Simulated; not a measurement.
Crystal: EuAl4.

```xyz
5
Lattice="-2.1679 2.1679 5.5960 2.1679 -2.1679 5.5960 2.1679 2.1679 -5.5960" Properties=species:S:1:pos:R:3 pbc="T T T"
Eu    0.0000    0.0000    0.0000
Al    0.0000    0.0000    4.3176
Al    0.0000    0.0000    6.8743
Al    2.1679    0.0000    2.7980
Al    0.0000    2.1679    2.7980
```

The cell is a database's computed one.

Alike in all runs: program unnamed; functional PBE; potentials or basis built-in PAW; cutoff 420 eV (not typed: the program's choice for these potentials); k mesh 9 × 9 × 9; occupations fermi-dirac, width 0.05 eV.

Starts and where they ended:

```csv
start,free energy over the lowest (meV/atom),net moment (μB),site or absolute moments (μB),gap
no spin polarisation,1375.8,-,-,none (metal or under the smearing width)
"collinear spin, ferromagnetic start of up to 7 μB",0.0,6.95,"Eu +6.77; Al -0.01, -0.02",none (metal or under the smearing width)
"collinear spin, random start of up to 3.77 μB",0.0,-6.95,"Eu -6.77; Al +0.01, +0.02",none (metal or under the smearing width)
```

Allowing spin polarisation gains 1376 meV/atom. A still lower state may exist.

Caveats: without U or exact exchange the f levels are misplaced, which can close gaps and shift moments and volumes; spin-orbit coupling is left out, which moves the levels of the heavy elements (some runs).

Cost: 3 timed runs behind this (PBE single point; inputs of 5 atoms) needed 9.2 to 22 s of wall time each, on 2 threads of Arm Neoverse V1. Launch command: `dft run input.yaml --threads 2 --pin off --max-ram 5632MiB --backend cpu --events-out ev --progress --plain --runs-dir out`. The hosts were shared, so the times are rough. The program was a development build.
